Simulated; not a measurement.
# Fe: the effect of functional

Crystal: Fe.

```
Fe
1.0
    -1.41354    1.41354    1.41354
     1.41354   -1.41354    1.41354
     1.41354    1.41354   -1.41354
Fe
1
Direct
  0.00000 0.00000 0.00000
```

The cell isn't the ideal one: volume scaled by 0.94.

Alike in all runs:

* Program: an electronic-structure code
* Task: single point
* Potentials or basis: all-electron LAPW, scalar-relativistic
* Basis error allowed: 0.001 eV/atom
* k mesh: 13 × 13 × 13
* Occupations: fermi-dirac, width 0.05 eV
* Spin: collinear spin, ferromagnetic start
* Starting moments: [3.0] μB

| functional | cutoff | pressure (GPa) | moment (μB) |
| --- | --- | --- | --- |
| LDA | 317 eV (chosen from the basis error) | ? | ? |
| PBEsol | 317 eV (chosen from the basis error) | -9.4 | 2.12 |
| r2SCAN | 318 eV (chosen from the basis error) | 9.1 | 2.64 |

Question: What does the run with functional LDA give?

Answer: Pressure -17.7 GPa; moment 2.09 μB.

Wall-clock times: LDA single point, 6.4 s; PBEsol single point, 8.2 s; r2SCAN single point, 15 s. They ran on 2 threads of Arm Neoverse V1. Each time covers all that its run computed. The hosts were shared, and the program was a development build.
